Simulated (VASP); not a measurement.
The system is SmCo5.

```
Sm Co
1.0
     5.00200    0.00000    0.00000
    -2.50100    4.33186    0.00000
     0.00000    0.00000    3.96400
Sm Co
1 5
Cartesian
  0.0000 0.0000 0.0000
  -1.2505 2.1659 1.9820
  1.2505 2.1659 1.9820
  2.5010 0.0000 1.9820
  2.5010 1.4440 0.0000
  0.0000 2.8879 0.0000
```

| Quantity | Value |
| --- | --- |
| Program | VASP 6.6.1 |
| Task | relaxation of cell and atoms |
| Functional | PBE |
| Potentials or basis | VASP PAW PBE potentials, release 64 (Sm_3, Co), 4f in core |
| Cutoff | 600 eV |
| k mesh | 6 × 6 × 7 |
| Occupations | fermi-dirac, width 0.05 eV |
| Spin | collinear spin, ferromagnetic start |
| Starting moments | [5.0, 2.0, 2.0, 2.0, 2.0, 2.0] μB |

At the start: pressure -2.6 GPa; volume 14.32 Å³/atom.

Problem. Where does the relaxation end?

Solution. Over 3 steps the energy falls by 2.1 meV/atom and the volume is 14.06 Å³/atom (-1.8 %); space group P6/mmm (No. 191, to 0.05 Å); moment 7.10 μB per cell.

Step by step:
```tsv
step	energy change (eV)	largest force (eV/Å)	pressure (GPa)	volume (Å³)
1	0.0000	0.0000	-2.56	85.89
2	-0.0033	0.0000	2.40	83.08
3	-0.0126	0.0000	-0.02	84.36
```

Final structure:
```
CELL_PARAMETERS angstrom
4.97406 0.00000 0.00000
-2.48703 4.30766 0.00000
0.00000 0.00000 3.93694
ATOMIC_POSITIONS crystal
Sm 0.00000 0.00000 0.00000
Co 0.00000 0.50000 0.50000
Co 0.50000 0.50000 0.50000
Co 0.50000 0.00000 0.50000
Co 0.66667 0.33333 0.00000
Co 0.33333 0.66667 0.00000
```

Caveat: the magnetic or orbital state may not be the lowest.

Time and hardware: the PBE cell relaxation behind this (6 atoms in its input) took 9.2 min on one MPI rank of Intel Xeon Platinum 8488C (Sapphire Rapids). Command: `mpirun -np 1 vasp_std > vasp.out`. The host was shared with other jobs, which can slow a run.
